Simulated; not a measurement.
# MnRh (P4/mmm): energy against the cell's spin moment

Geometry: a structure as deposited in COD; nothing is relaxed.

The runs share PBE, 12×12×9 k mesh, Fermi–Dirac smearing of 0.05 eV. PAW means the program on its default frozen-core files; LAPW is all-electron LAPW. Site moments are integrated in spheres about the atoms, whose radii differ between the methods.

The first input and its command:

```yaml
crystal:
  lattice:
    - [2.7789296501, 0.0, 0.0]
    - [0.0, 2.7789296501, 0.0]
    - [0.0, 0.0, 3.56]
  atoms:
    - { symbol: Mn, position: [0.0, 0.0, 0.0], spin: 4.0 }
    - { symbol: Rh, position: [0.5, 0.5, 0.5] }
magnetization:
  spin_polarized: true
kpoints:
  mp_grid: { grid: [12, 12, 9] }
scf:
  occupations: { method: fermi_dirac, width: 0.05 }
  lower_state_search: "off"
hamiltonian:
  xc: pbe
  pseudopotentials: { kind: paw }
output:
  forces: true
  stress: true
  eigenvalues: true
  populations: true
  dos: { projected: true, de: 0.1, e_range: [-8, 5] }
  write_density: true
  write_potential: true
  elf: true
  volumetric_format: npy
```

Command: `dft run input.yaml --threads 1 --pin off --max-ram 3072MiB --backend cpu --events-out ev --progress --plain --runs-dir out`

The input for «total moment held at 3.09 μB» by PAW differs from it in these lines, output keys apart:

```diff
-    - { symbol: Mn, position: [0.0, 0.0, 0.0], spin: 4.0 }
+    - { symbol: Mn, position: [0.0, 0.0, 0.0], spin: 3.09 }
+  initial_magnetization: 3.09
+  spin_locking: { lock_magnetization: hard }
```

The input for «total moment held at 5.15 μB» by LAPW differs from it in these lines, output keys apart:

```diff
-    - { symbol: Mn, position: [0.0, 0.0, 0.0], spin: 4.0 }
+    - { symbol: Mn, position: [0.0, 0.0, 0.0], spin: 5.15 }
+  initial_magnetization: 5.15
+  spin_locking: { lock_magnetization: hard }
-  pseudopotentials: { kind: paw }
+  pseudopotentials: { kind: all_electron, lapw: { basis_error: 0.001 } }
```

The total moment M of the cell is held by giving each spin its own Fermi level. Half their difference over μB is the field that would hold M, so μB·B = dF/dM. Energies count from each method's free run. The held moment starts on the atoms that carry the free run's moments.

The free PAW run: Site moments (μB): Mn1 3.25, Rh2 0.11. Cell moment 3.44 μB.

```json
{"M (μB/cell)": "0.00", "ΔF PAW (meV/cell)": "+461.3", "ΔF LAPW (meV/cell)": "–", "B, PAW (T)": "–", "largest site moment, PAW (μB)": "0.00", "pressure, PAW (GPa)": "?"}
{"M (μB/cell)": "1.13", "ΔF PAW (meV/cell)": "+280.8", "ΔF LAPW (meV/cell)": "+278.9", "B, PAW (T)": "?", "largest site moment, PAW (μB)": "1.34", "pressure, PAW (GPa)": "-16.5"}
{"M (μB/cell)": "2.30", "ΔF PAW (meV/cell)": "+125.3", "ΔF LAPW (meV/cell)": "+125.4", "B, PAW (T)": "-2706", "largest site moment, PAW (μB)": "2.44", "pressure, PAW (GPa)": "-8.8"}
{"M (μB/cell)": "3.09", "ΔF PAW (meV/cell)": "+13.6", "ΔF LAPW (meV/cell)": "+13.2", "B, PAW (T)": "-1312", "largest site moment, PAW (μB)": "3.06", "pressure, PAW (GPa)": "-1.9"}
{"M (μB/cell)": "3.78", "ΔF PAW (meV/cell)": "+19.4", "ΔF LAPW (meV/cell)": "–", "B, PAW (T)": "+2146", "largest site moment, PAW (μB)": "3.41", "pressure, PAW (GPa)": "3.3"}
{"M (μB/cell)": "4.29", "ΔF PAW (meV/cell)": "+125.7", "ΔF LAPW (meV/cell)": "+126.4", "B, PAW (T)": "+4789", "largest site moment, PAW (μB)": "3.59", "pressure, PAW (GPa)": "7.3"}
{"M (μB/cell)": "5.15", "ΔF PAW (meV/cell)": "+467.4", "ΔF LAPW (meV/cell)": "+467.9", "B, PAW (T)": "+9930", "largest site moment, PAW (μB)": "3.86", "pressure, PAW (GPa)": "15.3"}
```

Task: Give the missing entry: row "1.13", column "B, PAW (T)".

Result: -2775.

Task: What belongs in the row "0.00", column "pressure, PAW (GPa)"?

Result: -20.2.

Against an unpolarised PAW run, spin polarisation gains 230.6 meV per atom; the pressure goes from -20.2 to 0.7 GPa, the usual magnetovolume effect: the magnetic state wants the larger volume.

Task: Check μB·B = dF/dM between M = 3.78 and 4.29 μB with the PAW numbers.

Result: ΔF/ΔM = +106.3 meV / 0.51 = +208.5 meV per μB, which is +3602 T with μB = 0.05788 meV/T. The mean of the two holding fields is +3468 T. The slope equals the mean of B over the step, so the two agree where B(M) is nearly straight between its ends, and here they lie within a tenth of each other.

Separate runs put a uniform field on the spins (g = 2):

```tsv
field (T)	M PAW (μB/cell)	M LAPW (μB/cell)
200	3.478	3.473
1000	3.621	3.617
3000	3.907	3.904
```

The rows needn't lie on one branch: at M = 0 the run is unmagnetised, so slopes across such rows needn't follow B.

The runs typed with the search for lower states off end where their start leads. None of this fixes the real material's magnetic order: only patterns that fit the cell were computed, at zero temperature, with a functional that can overstate moments.

Timing: 21 timed runs behind this (inputs of 2 atoms) took 5.1 s to 1.8 min of wall time each (median 15 s), on one thread of Arm Neoverse V2. The hosts were shared, so the times are rough. The program was a development build.
